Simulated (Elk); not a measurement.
# Band table of AlAu₂, speed of light × 0.85

```
Al Au
1.0
    -1.67151    1.67151    4.39908
     1.67151   -1.67151    4.39908
     1.67151    1.67151   -4.39908
Al Au
1 2
Direct
  0.00000 0.00000 0.00000
  0.65627 0.65627 0.00000
  0.34373 0.34373 0.00000
```

The cell is Materials Project entry mp-1018179, used as a structure alone.

Computed with Elk 11.2.3 (with local patches); functional PBEsol, scalar-relativistic. Settings: a Γ-centred 13×13×13 k mesh, Fermi–Dirac smearing of 0.054 eV, R·Kmax = 7.5, lmax = 8, sphere radii Al 1.93, Au 2.46 bohr, no spin polarisation. Methods: all-electron APW+lo with Dirac cores.

This run: speed of light scaled by 0.85.

The speed of light is scaled for the sake of the experiment; factors under 1 make relativity stronger than in nature.

Spin–orbit coupling is left out of the bands (the Dirac cores keep it), which matters for the heavy atoms. Elk's basis wasn't converged run by run.

Path points, in fractions of the reciprocal vectors: Γ (0.000, 0.000, 0.000), X (0.000, 0.000, 0.500), P (0.250, 0.250, 0.250), N (0.000, 0.500, 0.000), M (0.500, 0.500, -0.500), S (0.286, 0.714, -0.286), S0 (-0.286, 0.286, 0.286). The distance column jumps between branches of the path. Levels in eV from the Fermi level; bands 24 to 41, counted from the lowest band of the run. The gap is zero.

```
# k(1/Å) point b24 b25 b26 b27 b28 b29 b30 b31 b32 b33 b34 b35 b36 b37 b38 b39 b40 b41
0.000 Γ -11.50 -6.46 -5.74 -4.92 -4.50 -4.44 -4.31 -4.31 -4.17 -4.17 -2.82 -1.26 0.58 6.05 6.05 6.72 6.72 6.74
0.190 - -11.34 -6.35 -5.68 -5.05 -4.79 -4.71 -4.22 -4.18 -4.14 -4.02 -2.83 -0.92 0.65 4.61 5.23 5.43 6.45 8.22
0.380 - -10.86 -6.04 -5.54 -5.53 -5.12 -4.75 -4.41 -4.18 -4.17 -3.67 -2.80 -0.07 0.85 3.07 3.86 4.53 5.68 9.76
0.570 - -10.12 -5.96 -5.56 -5.41 -5.36 -4.80 -4.71 -4.41 -4.10 -3.39 -2.70 0.92 1.08 1.95 3.12 3.75 4.60 8.77
0.759 - -9.20 -6.18 -5.63 -5.39 -5.21 -4.85 -4.78 -4.61 -3.88 -3.17 -2.56 0.61 1.17 2.56 3.12 3.13 3.38 6.13
0.949 - -8.33 -6.17 -5.85 -5.78 -5.15 -5.03 -4.47 -4.17 -3.49 -3.03 -2.48 -0.12 1.09 2.22 2.69 3.55 3.79 4.05
1.139 - -7.79 -6.21 -6.18 -5.87 -5.14 -5.02 -3.82 -3.51 -3.04 -2.96 -2.55 -1.01 0.99 1.30 2.00 2.43 4.88 5.11
1.329 X -7.61 -6.30 -6.30 -5.90 -5.14 -4.99 -3.13 -2.94 -2.83 -2.81 -2.71 -2.06 0.92 0.94 1.44 2.35 5.69 6.24
1.448 - -7.56 -6.46 -6.29 -5.95 -5.04 -4.87 -3.55 -2.93 -2.83 -2.71 -2.33 -2.03 0.52 0.89 1.45 2.78 5.04 5.95
1.567 - -7.39 -6.79 -6.24 -6.05 -4.79 -4.66 -4.03 -2.94 -2.83 -2.72 -1.97 -1.67 -0.20 0.79 1.46 3.58 4.48 5.27
1.686 P -7.19 -7.06 -6.16 -6.16 -4.57 -4.45 -4.45 -2.94 -2.83 -2.72 -1.93 -0.95 -0.95 0.73 1.46 4.29 4.44 4.44
1.874 - -7.18 -7.13 -6.17 -6.02 -4.83 -4.54 -4.48 -3.13 -2.99 -2.75 -2.22 -1.29 -0.14 0.97 2.01 3.03 4.88 5.88
2.062 - -7.34 -7.18 -6.22 -5.71 -5.34 -4.63 -4.57 -3.72 -3.11 -2.76 -2.43 -1.73 0.47 1.14 2.77 3.22 6.19 7.44
2.250 - -7.71 -7.22 -6.29 -5.65 -5.29 -4.94 -4.46 -3.94 -3.26 -2.77 -2.56 -2.14 -0.41 1.22 4.34 4.59 7.87 8.37
2.438 - -8.04 -7.30 -6.42 -5.62 -5.23 -5.12 -3.98 -3.90 -3.37 -2.76 -2.66 -2.50 -1.45 1.22 6.14 6.20 8.28 8.41
2.626 N -8.17 -7.34 -6.49 -5.55 -5.28 -5.14 -3.86 -3.61 -3.36 -2.72 -2.72 -2.68 -2.01 1.22 7.17 7.73 8.01 8.22
2.827 - -8.90 -7.06 -6.20 -5.48 -5.30 -5.00 -3.99 -3.67 -3.37 -3.35 -2.71 -2.37 -1.16 1.40 5.58 6.97 7.95 9.36
3.028 - -9.94 -6.67 -5.94 -5.35 -5.24 -4.75 -4.40 -3.97 -3.66 -3.43 -2.79 -1.58 0.13 2.00 3.82 6.23 7.63 9.46
3.229 - -10.78 -6.37 -5.70 -5.46 -5.05 -4.69 -4.48 -4.11 -3.86 -3.61 -2.84 -1.12 1.65 2.19 3.57 5.85 7.40 8.35
3.430 - -11.32 -6.40 -5.69 -5.11 -4.75 -4.72 -4.29 -4.22 -4.04 -3.93 -2.83 -1.13 0.90 4.18 5.13 5.86 7.27 7.28
3.631 Γ -11.50 -6.46 -5.74 -4.92 -4.50 -4.44 -4.31 -4.31 -4.17 -4.17 -2.82 -1.26 0.58 6.05 6.05 6.72 6.72 6.74
3.810 - -11.35 -6.67 -5.81 -5.12 -4.62 -4.62 -4.41 -4.40 -3.79 -3.79 -2.85 -1.82 1.60 5.02 5.02 6.91 7.55 7.84
3.988 - -10.90 -7.26 -5.96 -5.67 -4.89 -4.89 -4.35 -4.19 -3.33 -3.33 -2.93 -2.20 3.28 3.92 3.92 7.01 7.50 9.13
4.167 - -10.18 -8.19 -6.15 -6.08 -5.07 -5.07 -4.28 -4.01 -3.02 -2.95 -2.95 -2.23 3.13 3.13 4.91 6.89 7.46 10.56
4.345 M -9.29 -9.19 -6.30 -6.13 -5.12 -5.12 -4.25 -3.94 -3.06 -2.80 -2.80 -2.21 2.83 2.83 5.84 6.67 7.44 11.26
4.506 - -9.22 -9.07 -6.29 -6.08 -5.12 -5.10 -4.32 -3.94 -3.15 -2.84 -2.74 -2.25 1.91 3.08 6.50 6.84 7.89 10.25
4.667 - -9.02 -8.73 -6.25 -5.95 -5.12 -5.03 -4.50 -3.95 -3.36 -2.91 -2.63 -2.34 0.38 3.75 6.94 7.20 8.78 9.50
4.828 - -8.72 -8.20 -6.27 -5.75 -5.17 -4.85 -4.69 -3.96 -3.55 -2.99 -2.53 -2.49 -1.03 4.73 6.63 7.01 8.53 9.53
4.989 - -8.38 -7.55 -6.54 -5.53 -5.26 -4.84 -4.46 -3.94 -3.63 -3.09 -2.64 -2.49 -2.08 5.24 5.89 6.53 8.59 9.38
5.149 S -8.07 -7.12 -6.92 -5.36 -5.30 -4.91 -3.89 -3.80 -3.62 -3.24 -2.69 -2.67 -2.50 3.93 5.44 7.14 8.18 8.67
5.913 S0 -8.07 -7.12 -6.92 -5.36 -5.30 -4.91 -3.89 -3.80 -3.62 -3.24 -2.69 -2.67 -2.50 3.93 5.44 7.14 8.18 8.67
6.093 - -8.40 -7.32 -6.41 -5.44 -5.05 -4.89 -4.05 -3.55 -3.47 -3.29 -2.58 -2.57 -2.15 2.77 4.09 7.57 7.83 8.82
6.272 - -9.36 -6.86 -6.16 -5.41 -4.85 -4.77 -4.50 -3.75 -3.52 -3.52 -2.68 -1.40 -0.93 1.97 2.87 6.93 7.56 10.31
6.451 - -10.25 -6.28 -6.10 -5.27 -5.05 -4.73 -4.57 -3.97 -3.78 -3.58 -2.77 -0.32 0.52 1.65 2.12 6.48 7.40 9.06
6.630 - -10.93 -6.18 -5.64 -5.48 -5.04 -4.71 -4.37 -4.10 -3.98 -3.76 -2.82 -0.35 0.80 2.81 2.97 6.21 7.32 7.82
6.809 - -11.36 -6.37 -5.69 -5.07 -4.73 -4.71 -4.22 -4.16 -4.14 -4.03 -2.83 -0.97 0.64 4.47 5.01 6.08 7.01 7.25
6.989 Γ -11.50 -6.46 -5.74 -4.92 -4.50 -4.44 -4.31 -4.31 -4.17 -4.17 -2.82 -1.26 0.58 6.05 6.05 6.72 6.72 6.74
```

Run time: the Elk run behind this (3 atoms in its input) took 2.5 min on one thread of Intel Xeon Platinum 8488C (Sapphire Rapids). Launch command: `OMP_NUM_THREADS=1 elk`. The host was shared with other jobs.
